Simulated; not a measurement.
## IF7: ¹²⁷I NMR of the central transition

Cell: a Materials Project structure (computed, not necessarily an observed phase), atoms as given.

Space group Aea2 (No. 41); a = 9.7880, b = 8.8369, c = 6.8279 Å.

```csv
site,Wyckoff,site symmetry,x,y,z
I,4a,..2,0.0000,0.0000,0.3660
F3,8b,1,0.1606,0.8980,0.2819
F4,8b,1,0.5837,0.0866,0.0912
F6,8b,1,0.6046,0.3259,0.3644
F11,4a,..2,0.0000,0.0000,0.0872
```

One atom of each set is listed; the run and its k-mesh use a cell of 16 atoms with edges of 9.79, 5.58, 5.58 Å.

The numbers come from a DFT calculation (PBE, plane waves and PAW, scalar-relativistic, 420 eV cutoff, Γ-centred 2×4×4 k-points, Fermi–Dirac smearing 0.02 eV).

¹²⁷I has I = 5/2 and Q = -688.2 mb (Pyykkö 2018); at 11.7 T its Larmor frequency is ν₀ = 100.4 MHz (from the bare nuclear moment; shielding lowers the observed one by a per cent or two). Only the quadrupole interaction is simulated: positions count from each site's isotropic chemical shift, and shift anisotropy, dipolar and J coupling are left out.

Problem. Give C_Q, η, the quadrupolar product P_Q = |C_Q|(1 + η²/3)^½, the second-order isotropic shift and the breadth of the pattern (static powder) for each I site.

Solution. 

| site | first shell | C_Q (MHz) | η | P_Q (MHz) | δ_QIS (ppm) | breadth (kHz) |
| --- | --- | --- | --- | --- | --- | --- |
| I | 7 F at 1.85–1.90 Å | -108 | 0.02 | 108 | -6969 | 3713 |

δ_QIS = −(ν_Q²/30ν₀²)[I(I+1) − 3/4](1 + η²/3) × 10⁶ ppm with ν_Q = 3|C_Q|/[2I(2I−1)]; it falls as 1/B₀² in ppm, and the breadth as 1/B₀ in kHz.

With ν_Q/ν₀ up to 0.16, terms beyond second order are no longer negligible.

Without spin–orbit coupling the gradients at and beside I can be off by some per cent, at some sites by more.

Run time: the run behind this (16 atoms in its input) took 48 s (wall time) on one thread of Arm Neoverse V1. The command was `dft run input.yaml --threads 1 --pin off --max-ram 2560MiB --backend cpu --events-out ev --progress --plain --runs-dir out`. The host was shared, so the time is rough. The program was a development build.
